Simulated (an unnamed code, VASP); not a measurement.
Two plane-wave programs on TiSe2

The input run.py:

```python
from ase.calculators.vasp import Vasp
from ase.dft.bandgap import bandgap
from ase.io import read

atoms = read('TiSe2.xyz')
calc = Vasp(
    directory='calc',
    xc='pbesol',
    pp='PBE',
    setups='gw',
    prec='Accurate',
    encut=550,
    ediff=1e-07,
    ismear=0,
    sigma=0.05,
    lreal=False,
    lasph=True,
    nelm=60,
    algo='Normal',
    isif=2,
    lwave=False,
    lcharg=False,
    kpts=[9, 9, 5],
    gamma=True,
    nbands=19,
)
atoms.calc = calc

print('energy (eV):', atoms.get_potential_energy())
print('free energy (eV):', atoms.get_potential_energy(force_consistent=True))
print('forces (eV/A):')
print(atoms.get_forces())
print('stress (eV/A^3, Voigt):', atoms.get_stress())
print('Fermi level (eV):', calc.get_fermi_level())
gap, top, bottom = bandgap(calc)
print('band gap (eV):', gap, 'from (spin, k, band)', top, 'to', bottom)
```

TiSe2.xyz

```xyz
3
Lattice="3.5360000000 0.0000000000 0.0000000000 -1.7680000000 3.0622658278 0.0000000000 0.0000000000 0.0000000000 6.0040000000" Properties=species:S:1:pos:R:3 pbc="T T T"
Se     1.7680000002      1.0207552758      4.4717792000
Se    -0.0000000002      2.0415105520      1.5322208000
Ti     0.0000000000      0.0000000000      0.0000000000
```

Contents of input.yaml:

```yaml
crystal:
  lattice:
    - [3.536, 0.0, 0.0]
    - [-1.768, 3.0622658278, 0.0]
    - [0.0, 0.0, 6.004]
  atoms:
    - { symbol: Se, position: [0.6666666667, 0.3333333333, 0.7448] }
    - { symbol: Se, position: [0.3333333333, 0.6666666667, 0.2552] }
    - { symbol: Ti, position: [0.0, 0.0, 0.0] }
hamiltonian:
  xc: pbesol
  pseudopotentials: { kind: paw }
kpoints:
  mp_grid: { grid: [9, 9, 5] }
scf:
  occupations: { method: gaussian, width: 0.05 }
output:
  forces: true
  stress: true
  eigenvalues: true
```

Alike in both runs: task single point; functional PBEsol; k mesh 9 × 9 × 5; occupations gaussian, width 0.05 eV; no spin polarisation.

|  | VASP | unnamed code |
| --- | --- | --- |
| version | VASP 6.6.1 | unnamed code |
| potentials or method | VASP PAW PBE potentials, release 64 (Se_GW, Ti_sv_GW) | unnamed-code PAW |
| plane-wave cutoff (eV) | 550 | 420 |
| valence electrons in the cell | 24 | 44 |

The unnamed code gave:

* gap on the k mesh at the Fermi level (eV): none
* pressure (GPa): -2.3
* largest component of the traceless stress (GPa): 0.92
* rms of the force components (eV/Å): 0.046

Task: What did VASP give for the same quantities?

Result: gap on the k mesh at the Fermi level (eV): none; pressure (GPa): -2.6; largest component of the traceless stress (GPa): 0.93; rms of the force components (eV/Å): 0.039.

Atom by atom the forces differ by 0.006 eV/Å (rms over components). A gap of «none» marks a metal or a gap that the smearing closes. The two sets of potentials don't hold the same shells in valence.

Caveats: this functional lacks dispersion, which binds the layers, so the pressure and a relaxed spacing across them are unreliable; the PAW data sets were made with another functional, which shifts forces and pressure a little (VASP); the PAW data sets come from PBE, with cores solved anew for the run's functional, which leaves a small shift of forces and pressure (unnamed code).

Cost of the runs:

|  | VASP | unnamed code |
| --- | --- | --- |
| wall time | not given | 2.5 s |
| run on | 1 core | 2 threads |
| processor | Intel Xeon 6975P-C (Granite Rapids) | Arm Neoverse V1 |
| launch command | `python run.py` | `dft run input.yaml --threads 2 --pin off --max-ram 5632MiB --backend cpu --events-out ev --progress --plain --runs-dir out` |

Each time is that of a single run on a shared host, so it is rough. A run may also have computed things that aren't shown. The unnamed code was a development build.
